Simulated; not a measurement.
input.yaml

```yaml
crystal:
  lattice:
    - [1.8707434255, 1.0800742203, 6.0410827373]
    - [-1.8707434255, 1.0800742203, 6.0410827373]
    - [0.0, -2.1601484407, 6.0410827373]
  atoms:
    - { symbol: Li, position: [0.0, 0.0, 0.0] }
    - { symbol: Sc, position: [0.5, 0.5, 0.5] }
    - { symbol: S, position: [0.7644667883, 0.7644667883, 0.7644667883] }
    - { symbol: S, position: [0.2355332117, 0.2355332117, 0.2355332117] }
basis:
  ecutwfc: 500
kpoints:
  mp_grid: { grid: [9, 9, 9] }
hamiltonian:
  xc: r2scan
scf:
  occupations: { method: gaussian, width: 0.02 }
output:
  forces: true
  stress: true
  eigenvalues: true
  populations: true
```

It can be run as
```bash
dft run input.yaml --threads 1 --pin off --backend cpu --events-out ev --progress --plain --runs-dir out  # memory cap (--max-ram) not shown
```

The calculation used DFT r2SCAN, scalar-relativistic, plane waves, PAW.

Part of what the program printed, abridged:

```
Pseudopotentials: kind: paw
Pseudopotential: Li, paw, valence charge 3, recommended cutoff 500 eV (meta_gga)
Pseudopotential: Sc, paw, valence charge 11, recommended cutoff 500 eV (meta_gga)
Pseudopotential: S, paw, valence charge 6, recommended cutoff 500 eV (meta_gga)
Functional definition: r2SCAN
Crystal: 4 atoms, lattice volume = 73.238 Å³
Basis set: ecut = 500 eV, 1865 PW (Γ), FFT grids on a1−a3, a2−a3, a3, exchange–correlation on 120×120×192 points (64 copies of the dense FFT grid, shifted against one another)
Bands: 17, of which v1, the nominal top of the filled ones, is band 13 counted from 1 (12 counted from 0)
Symmetry: 12 space group operations
Space group: R-3m (ITA 166), of the structure as read, at distance tolerance 4.2e-5 Å
k-points: 85 of 729
Initial density: superposition of atomic densities (neutral atoms: chi_scale 0, normalization atom), corrected by the library's trained network
Initial wavefunctions: pseudopotential atomic-orbital guess
Functional: x = r2scan, c = r2scan; τ floored in thin density (d = 2e-4 eV/Å³)
SCF iter   1: F=—  HF=-4164.990540 eV  |F-HF|=—  |Δ(HF+E_count)|=         —  Δρ=7.86e-3  dr2=5.58e-2  dr2_τ=2.60e-2  ethr=1.77e-3  ⟨swp⟩=6.5  Hψ=7550  notcnv=0
SCF iter   2: F=—  HF=-4165.062351 eV  |F-HF|=—  |Δ(HF+E_count)|=   7.18e-2  Δρ=4.16e-3  dr2=2.59e-2  dr2_τ=1.87e-3  ethr=2.15e-4  ⟨swp⟩=3.0  Hψ=3732  notcnv=0
SCF iter   3: F=—  HF=-4165.056976 eV  |F-HF|=—  |Δ(HF+E_count)|=   5.37e-3  Δρ=2.04e-3  dr2=2.13e-3  dr2_τ=8.16e-5  ethr=9.95e-5  ⟨swp⟩=2.8  Hψ=2395  notcnv=0
SCF iter   4: F=—  HF=-4165.056965 eV  |F-HF|=—  |Δ(HF+E_count)|=   1.14e-5  Δρ=6.77e-4  dr2=1.80e-4  dr2_τ=1.93e-5  ethr=8.20e-6  ⟨swp⟩=2.0  Hψ=2136  notcnv=0
SCF iter   5: F=—  HF=-4165.057016 eV  |F-HF|=—  |Δ(HF+E_count)|=   5.14e-5  Δρ=6.70e-5  dr2=3.32e-6  dr2_τ=4.92e-7  ethr=6.93e-7  ⟨swp⟩=2.7  Hψ=2483  notcnv=0
SCF iter   6: F=—  HF=-4165.057015 eV  |F-HF|=—  |Δ(HF+E_count)|=   1.15e-6  Δρ=1.93e-5  dr2=1.49e-7  dr2_τ=2.92e-8  ethr=1.28e-8  ⟨swp⟩=2.1  Hψ=2022  notcnv=0
SCF iter   7: F=-4165.057015 eV  HF=-4165.057015 eV  |F-HF|=1.63e-8  |Δ(HF+E_count)|=   1.16e-7  Δρ=5.82e-6  dr2=2.87e-8  dr2_τ=3.06e-9  ethr=3.85e-10  ⟨swp⟩=5.8  Hψ=6241  notcnv=0
SCF 1 converged in 7 iterations: F = -4165.057015 eV  dr2 = 2.87e-8
SCF converged after 7 iterations
Free energy (F): -4165.057015 eV
Harris-Foulkes:  -4165.057015 eV  (|F-HF|=1.63e-8)
Internal energy: -4165.057015 eV  (E = F + TS)
E sigma→0 (E₀):  -4165.057015 eV
Fermi energy:    7.090962 eV
--- Per-component energies (eV) ---
  E_band       = -286.676860
  E_kinetic    = 503.069929
  E_local      = -1502.115407  (includes V_loc(G=0)·N_el)
  E_nonlocal   = 102.123015
  E_hartree    = 544.709440
  E_xc         = -298.938939
  E_vxc        = -352.038447  (∫ρ·V_xc dr)
  E_paw        = -2204.220218  (= ΣΔE_a)
  E_vpaw       = -146.405035  (= ΣTr[D̂ρ^β])
  E_aug_tail   = -0.000093  (compensation charges beyond the density's cutoff)
  E_vtau       = 19.266911  (kinetic-family band-sum trace: ∫τ·v_τ [+ j·A + Jᵃ·Aᵃ] dr)
  E_ewald      = -1309.226716
  E_core_change = -0.458025  (= ΣΔE_core)
  E_smearing   =  0.000000  (= −TS)
--- Forces (eV/Å), atoms counted from 1 ---
  atom   1  Li     0.00000000     0.00000000     0.00000000
  atom   2  Sc     0.00000000     0.00000000     0.00000000
  atom   3  S      0.00000000     0.00000000    -2.11839528
  atom   4  S      0.00000000     0.00000000     2.11839528
--- Stress (GPa, compression-positive) ---
        4.382597       0.000000       0.000000
        0.000000       4.382597       0.000000
        0.000000       0.000000       7.218057
  P = ⅓ Tr σ = 5.3277 GPa (53.277 kbar)
--- Band table (eV; the first three rows and the last of 85) ---
  k-point 0: bands = ["-44.7417", "-41.0313", "-22.4488", "-22.3555", "-22.3555", "-7.2768", "-5.6926", "1.7400", "3.4217", "3.4217", "5.7432", "5.8024", "5.8024", "8.7200", "8.7200", "9.7086", "11.5412"]
  k-point 1: bands = ["-44.7406", "-41.0311", "-22.4455", "-22.3710", "-22.3587", "-7.1602", "-5.7024", "1.8792", "3.1741", "3.4702", "5.1719", "5.5582", "5.8854", "8.8254", "9.0084", "9.7754", "10.7437"]
  k-point 2: bands = ["-44.7380", "-41.0309", "-22.4376", "-22.4098", "-22.3668", "-6.8448", "-5.7313", "2.2409", "2.7762", "3.5921", "3.9826", "5.0861", "5.7596", "8.8465", "9.5194", "9.9433", "10.5177"]
  k-point 84: bands = ["-44.7406", "-41.0311", "-22.4457", "-22.3710", "-22.3587", "-7.0368", "-5.9072", "2.8334", "2.9843", "3.5062", "4.7673", "5.1057", "5.4758", "8.7395", "9.0077", "9.8400", "10.9258"]
--- Löwdin populations: 4 sites ---
  site symbol q [e]
     0     Li      2.3309
     1     Sc     10.1673
     2      S      6.6862
     3      S      6.6862
  spilling = 0.004972 (of n_electrons = 26.000000)
```

Self-consistency was reached.

Timing: the r2SCAN single point behind this (4 atoms in its input) took 14 s of wall time on one thread (processor not recorded). The program was a development build.
